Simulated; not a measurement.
# TiNb under changes of volume

One of the cells (17.673 Å³/atom); the others are scaled copies at fixed shape and fractional positions:

```
CELL_PARAMETERS angstrom
1.64100 -2.31805 0.00000
1.64100 2.31805 0.00000
0.00000 0.00000 4.64595
ATOMIC_POSITIONS crystal
Nb 0.00000 0.00000 0.00000
Ti 0.50000 0.50000 0.50000
```

The cell comes from a database or a generator and needn't be the stable form of this composition.

- Program: an electronic-structure code
- Functional: r2SCAN
- Potentials or basis: built-in PAW
- Cutoff: 500 eV (not typed: the program's choice for these potentials)
- k mesh: 10 × 10 × 6
- Occupations: fermi-dirac, width 0.05 eV
- Spin: no spin polarisation

| volume (Å³/atom) | energy over the lowest point (meV/atom) | pressure (GPa) |
| --- | --- | --- |
| 16.612 | 20.20 | 8.0 |
| 16.966 | 6.53 | 4.6 |
| 17.319 | 0.00 | 1.5 |
| 17.673 | 0.02 | -1.4 |
| 18.026 | ? | ? |
| 18.380 | 17.58 | -6.4 |
| 18.733 | 34.17 | -8.5 |

What does the run at 18.026 Å³/atom give?

Energy over the lowest point 6.05 meV/atom; pressure -4.0 GPa.

Worked out: A Birch-Murnaghan fit of order 3 (a polynomial in V^(-2/3)) to the other rows has its minimum at 17.49 Å³/atom with B0 = V·E''(V) = 141 GPa and B' = 3.2 at fixed shape and positions, which overstates the stiffness. It gives 6.03 meV/atom at 18.026 Å³/atom, against the run's 6.05, and -dE/dV = -4.0 GPa, against -4.0.

Energies are extrapolated to zero smearing.

Caveats: the PAW data sets come from PBE, with cores solved anew for the run's functional, which leaves a small shift of forces and pressure.

Timing: 7 timed runs behind this (r2SCAN single point; inputs of 2 atoms) needed 4.2 to 5.2 s of wall time each (median 4.5 s), on 2 threads of Intel Xeon Platinum 8375C (Ice Lake). Launch command: `dft run input.yaml --threads 2 --pin off --max-ram 5632MiB --backend cpu --events-out ev --progress --plain --runs-dir out`. The hosts were shared, so the times are rough. The program was a development build.
